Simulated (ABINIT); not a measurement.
The system is As2Ru (Anduoite).

```
CELL_PARAMETERS angstrom
5.42790 0.00000 0.00000
0.00000 6.18340 0.00000
0.00000 0.00000 2.96850
ATOMIC_POSITIONS crystal
Ru 0.50000 0.50000 0.50000
Ru 0.00000 0.00000 0.00000
As 0.33000 0.86660 0.50000
As 0.67000 0.13340 0.50000
As 0.83000 0.63340 0.00000
As 0.17000 0.36660 0.00000
```

| Quantity | Value |
| --- | --- |
| Program | ABINIT 10.8.3 (patched build) |
| Task | relaxation of cell and atoms |
| Functional | LDA |
| Potentials or basis | JTH PAW LDA v2.0 |
| Cutoff | 408 eV |
| k mesh | 3 × 3 × 5 |
| Occupations | fermi-dirac, width 0.05 eV |
| Spin | no spin polarisation |

At the start: pressure -3.8 GPa; volume 16.61 Å³/atom.

**Question.** Where does the relaxation end?

**Answer.** Over 7 steps the energy falls by 5.2 meV/atom and the volume is 16.25 Å³/atom (-2.1 %); space group Pnnm (No. 58, to 0.05 Å).

Step by step:
```csv
step,energy change (eV),largest force (eV/Å),pressure (GPa),volume (Å³)
1,0.0000,0.1888,-3.83,99.63
2,-0.0229,0.1456,-1.79,98.47
3,-0.0300,0.0883,0.17,97.42
4,-0.0304,0.0719,0.12,97.45
5,-0.0310,0.0035,-0.01,97.53
6,-0.0310,0.0004,-0.01,97.52
7,-0.0310,0.0034,0.00,97.52
```

Final structure:
```yaml
crystal:
  lattice:
    - [5.38533, 0.00000, 0.00000]
    - [0.00000, 6.12933, 0.00000]
    - [0.00000, 0.00000, 2.95429]
  atoms:
    - { symbol: Ru, position: [0.50000, 0.50000, 0.50000] }
    - { symbol: Ru, position: [0.00000, 0.00000, 0.00000] }
    - { symbol: As, position: [0.32945, 0.86504, 0.50000] }
    - { symbol: As, position: [0.67055, 0.13496, 0.50000] }
    - { symbol: As, position: [0.82945, 0.63496, 0.00000] }
    - { symbol: As, position: [0.17055, 0.36504, 0.00000] }
```

Caveat: the k mesh is coarse (spacing up to 0.42 Å⁻¹), so the values aren't converged.

Time and hardware: the LDA cell relaxation behind this (6 atoms in its input) needed 3.5 min (wall time) on 4 MPI ranks of Arm Neoverse N1. The command was `mpirun --bind-to none -np 4 abinit run.abi > log 2>&1`. The host was shared with other jobs.
